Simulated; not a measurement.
**NaTiO2: relaxation of cell and atoms with revPBE**

The system is NaTiO2.

```
Ti Na O
1.0
     1.50659    0.86983    5.39905
    -1.50659    0.86983    5.39905
     0.00000   -1.73966    5.39905
Ti Na O
1 1 2
Direct
  0.50000 0.50000 0.50000
  0.00000 0.00000 0.00000
  0.23620 0.23620 0.23620
  0.76380 0.76380 0.76380
```

The cell comes from a database or a generator and needn't be the stable form of this composition.

```
Program             : unnamed code
Task                : relaxation of cell and atoms
Functional          : revPBE
Potentials or basis : built-in PAW
Cutoff              : 420 eV (not typed: the program's choice for these potentials)
k mesh              : 10 × 10 × 10
Occupations         : fermi-dirac, width 0.05 eV
Spin                : no spin polarisation
```

The relaxed volume is 11.04 Å³/atom and the relaxed cell is a = 5.869 Å, b = 5.869 Å, c = 5.869 Å, α = 29.79°, β = 29.79°, γ = 29.79°. The space group after relaxing (to 0.05 Å) is R-3m (No. 166) and the energy gained by relaxing is 11.8 meV/atom. The ionic steps are 8 and the pressure after relaxing is 0.0 GPa. The band gap on the k mesh is none (metal or under the smearing width).

The path:
```tsv
step	energy change (eV)	largest force (eV/Å)	volume (Å³)
1	0.0000	0.2674	42.45
2	-0.0348	0.1201	43.31
3	-0.0399	0.0398	43.85
4	-0.0398	0.0043	44.05
5	-0.0469	0.0051	44.05
6	-0.0467	0.0001	44.16
7	-0.0467	0.0001	44.17
8	-0.0471	0.0001	44.17
```

Final structure:
```
Ti Na O
1.0
     1.50841    0.87088    5.60461
    -1.50841    0.87088    5.60461
     0.00000   -1.74176    5.60461
Ti Na O
1 1 2
Cartesian
  0.0000 0.0000 8.4069
  0.0000 0.0000 0.0000
  0.0000 0.0000 3.9611
  0.0000 0.0000 12.8527
```

Levels at points of the mesh, in eV from the Fermi level:
```csv
k point,band 13,band 14,band 15,band 16,band 17,band 18,band 19,band 20,band 21
"(0.00, 0.00, 0.00)",-5.64,-4.24,-3.65,-3.65,0.19,0.19,0.62,1.85,2.84
"(0.00, 0.00, -0.50)",-5.77,-5.49,-4.89,-4.40,-0.53,1.43,1.51,2.97,3.18
"(0.00, -0.50, -0.50)",-5.54,-5.49,-4.69,-4.41,-0.73,1.43,1.52,3.17,3.19
"(-0.50, -0.50, -0.50)",-5.61,-5.34,-3.70,-3.70,0.19,0.19,0.76,2.87,2.87
```

It took 28 s on 2 threads of Intel(R) Xeon(R) Processor @ 2.70GHz, on a shared host, peak memory 0.45 GiB.

Caveat: the plane-wave basis is chosen anew once the cell has moved, so the energies of steps on either side of that aren't comparable; the pressure holds a Pulay correction of +0.5 GPa for the finite cutoff; an odd number of electrons without spin polarisation forces a metal; a magnetic or distorted state may lie lower; semilocal functionals often make such compounds metallic where correlation or magnetic order opens a gap, which also shifts bond lengths; the PAW data sets come from PBE, with cores solved anew for the run's functional, which leaves a small shift of forces and pressure.
